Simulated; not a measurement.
**CsI: relaxation of cell and atoms with PBE+D4**

The system is CsI.

```
Cs I
1.0
     4.56670    0.00000    0.00000
     0.00000    4.56670    0.00000
     0.00000    0.00000    4.56670
Cs I
1 1
Cartesian
  0.0000 0.0000 0.0000
  2.2833 2.2833 2.2833
```

- Program: an electronic-structure code
- Task: relaxation of cell and atoms
- Functional: PBE
- Dispersion: D4
- Potentials or basis: all-electron LAPW, scalar-relativistic
- Basis error allowed: 0.001 eV/atom
- k mesh: 6 × 6 × 6
- Occupations: fermi-dirac, width 0.05 eV
- Spin: no spin polarisation

```json
{
  "Relaxed volume": "47.72 Å³/atom",
  "Relaxed cell": "a = 4.570 Å, b = 4.570 Å, c = 4.570 Å, α = 90.00°, β = 90.00°, γ = 90.00°",
  "Space group after relaxing (to 0.05 Å)": "Pm-3m (No. 221)",
  "Energy gained by relaxing": "0.0 meV/atom",
  "Ionic steps": "3",
  "Pressure after relaxing": "0.0 GPa",
  "Band gap on the k mesh": "3.88 eV"
}
```

Final structure:
```
Cs I
1.0
     4.56991    0.00000    0.00000
     0.00000    4.56991    0.00000
     0.00000    0.00000    4.56991
Cs I
1 1
Direct
  0.00000 0.00000 0.00000
  0.50000 0.50000 0.50000
```

Wall time 6.8 s on 1 thread of Arm Neoverse V2, with other jobs on the host, peak memory 0.26 GiB.

Caveat: spin-orbit coupling is left out, which moves the levels of the heavy elements. A k mesh can miss the band edges.
